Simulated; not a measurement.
**TiZn2O4: a single-point run**

The task is a single point on TiZn2O4 that gives the gradients at the nuclei.

Method: DFT, PBE, plane-wave PAW, default files, scalar-relativistic.

## 1. The structure to begin with

Symmetry: P4_322, No. 95, tetragonal system. The conventional cell has a = 5.993 Å, b = 5.993 Å, c = 8.427 Å, α = 90.00°, β = 90.00°, γ = 90.00°. Around Ti (site symmetry 2) lie 6 O at 1.87 to 2.10 Å. Zn (site symmetry 2) has 6 O at 2.06 to 2.11 Å as nearest neighbours. Around Zn (site symmetry 2) lie 4 O at 1.96 to 2.01 Å. O (site symmetry 1) has 1 Ti at 1.87 Å and 3 Zn at 2.01 to 2.11 Å as nearest neighbours. O (site symmetry 1) has 2 Zn at 1.96 to 2.06 Å and 2 Ti at 1.97 to 2.10 Å as nearest neighbours.

As a file:

```cif
data_structure
_symmetry_space_group_name_H-M 'P4_322'
_symmetry_Int_Tables_number 95
_cell_length_a 5.9927
_cell_length_b 5.9927
_cell_length_c 8.4266
_cell_angle_alpha 90.000
_cell_angle_beta 90.000
_cell_angle_gamma 90.000
_cell_volume 302.62
loop_
_atom_site_label
_atom_site_type_symbol
_atom_site_symmetry_multiplicity
_atom_site_Wyckoff_symbol
_atom_site_fract_x
_atom_site_fract_y
_atom_site_fract_z
_atom_site_occupancy
Ti1 Ti 4 b 0.50000 0.23610 0.00000 1
Zn1 Zn 4 a 0.25800 0.00000 0.25000 1
Zn2 Zn 4 c 0.25450 0.25450 0.62500 1
O1 O 8 d 0.26480 0.03070 0.00040 1
O2 O 8 d 0.25510 0.48670 0.01730 1
```

## 2. The run

Contents of input.yaml:

```yaml
crystal:
  lattice:
    - [5.9927, 0.0, 0.0]
    - [0.0, 5.9927, 0.0]
    - [0.0, 0.0, 8.4266]
  atoms:
    - { symbol: Ti, position: [0.5, 0.2361, 0.0] }
    - { symbol: Ti, position: [0.7639, 0.5, 0.75] }
    - { symbol: Ti, position: [0.5, 0.7639, 0.5] }
    - { symbol: Ti, position: [0.2361, 0.5, 0.25] }
    - { symbol: Zn, position: [0.258, 0.0, 0.25] }
    - { symbol: Zn, position: [0.0, 0.258, 0.0] }
    - { symbol: Zn, position: [0.742, 0.0, 0.75] }
    - { symbol: Zn, position: [0.0, 0.742, 0.5] }
    - { symbol: Zn, position: [0.2545, 0.2545, 0.625] }
    - { symbol: Zn, position: [0.7455, 0.2545, 0.375] }
    - { symbol: Zn, position: [0.7455, 0.7455, 0.125] }
    - { symbol: Zn, position: [0.2545, 0.7455, 0.875] }
    - { symbol: O, position: [0.2648, 0.0307, 0.0004] }
    - { symbol: O, position: [0.9693, 0.2648, 0.7504] }
    - { symbol: O, position: [0.7352, 0.9693, 0.5004] }
    - { symbol: O, position: [0.0307, 0.7352, 0.2504] }
    - { symbol: O, position: [0.2648, 0.9693, 0.4996] }
    - { symbol: O, position: [0.9693, 0.7352, 0.7496] }
    - { symbol: O, position: [0.7352, 0.0307, 0.9996] }
    - { symbol: O, position: [0.0307, 0.2648, 0.2496] }
    - { symbol: O, position: [0.2551, 0.4867, 0.0173] }
    - { symbol: O, position: [0.5133, 0.2551, 0.7673] }
    - { symbol: O, position: [0.7449, 0.5133, 0.5173] }
    - { symbol: O, position: [0.4867, 0.7449, 0.2673] }
    - { symbol: O, position: [0.2551, 0.5133, 0.4827] }
    - { symbol: O, position: [0.5133, 0.7449, 0.7327] }
    - { symbol: O, position: [0.7449, 0.4867, 0.9827] }
    - { symbol: O, position: [0.4867, 0.2551, 0.2327] }
kpoints:
  mp_grid: { grid: [4, 4, 3] }
scf:
  occupations: { method: gaussian, width: 5.0 }
  max_iter: 75
hamiltonian:
  xc: pbe
  pseudopotentials: { kind: paw }
output:
  forces: true
  stress: true
  populations: true
  efg:
    quadrupole_moments_barn: { Ti: 0.247, Zn: 0.122, O: -0.02558 }
    contact_densities: true
```

Run with:

```sh
$ dft run input.yaml --threads 1 --pin off --max-ram 3072MiB --backend cpu --events-out ev --progress --plain --runs-dir out
```

What happens when this is run?

This run ends as converged. It gives a pressure of 35 GPa and a largest force of 3.1 eV/Å, which is large; a structure far from rest gives such values too, whatever the setting.

In the input, scf.occupations.method is gaussian; scf.occupations.width is 5.0. The width is far wider than usual, so occupations near the Fermi level are blurred and the entropy term grows.

Run again and compare: set scf.occupations.method to fermi_dirac and scf.occupations.width to 0.02.

Of two timed runs behind this (inputs of 28 atoms), the shorter took 1.8 min of wall time and the longer 4.3 min, on one thread of Arm Neoverse V1. The hosts were shared, and the program was a development build.
